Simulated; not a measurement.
A run of the program is set up as follows.

The input input.yaml:

```yaml
crystal:
  lattice:
    - [1.965109438, 1.134556463, 6.4172648725]
    - [-1.965109438, 1.134556463, 6.4172648725]
    - [0.0, -2.269112926, 6.4172648725]
  atoms:
    - { symbol: As, position: [0.87506653, 0.87506653, 0.87506653] }
    - { symbol: Ga, position: [0.49750896, 0.49750896, 0.49750896] }
    - { symbol: Ga, position: [0.0024443, 0.0024443, 0.0024443] }
    - { symbol: P, position: [0.37498022, 0.37498022, 0.37498022] }
hamiltonian:
  xc: pbesol
  pseudopotentials: { kind: paw }
kpoints:
  mp_grid: { grid: [8, 8, 8] }
scf:
  occupations: { method: fixed }
output:
  eigenvalues: true
dielectric:
  method: response
```

Potentials or basis: built-in PAW.

The run is started by

```bash
$ dft run input.yaml --threads 2 --pin off --max-ram 5632MiB --backend cpu --events-out ev --progress --plain --runs-dir out
```

(1) What does it give for the electronic dielectric tensor (diagonal)?

(2) Predict the Born charges (mean of the diagonal).

(3) What does it give for the band gap on the k mesh?

Answers

(1) 12.17, 12.17, 12.07.

(2) As -1.98; Ga +2.04, +2.20; P -2.27 e.

(3) 0.93 eV, direct.

Run time: a run of the calculation behind this (4 atoms in its input) needed 3.6 min (wall time) on 2 threads of Arm Neoverse V1, with a peak memory of 1.8 GiB. The host was shared, and the program was a development build.
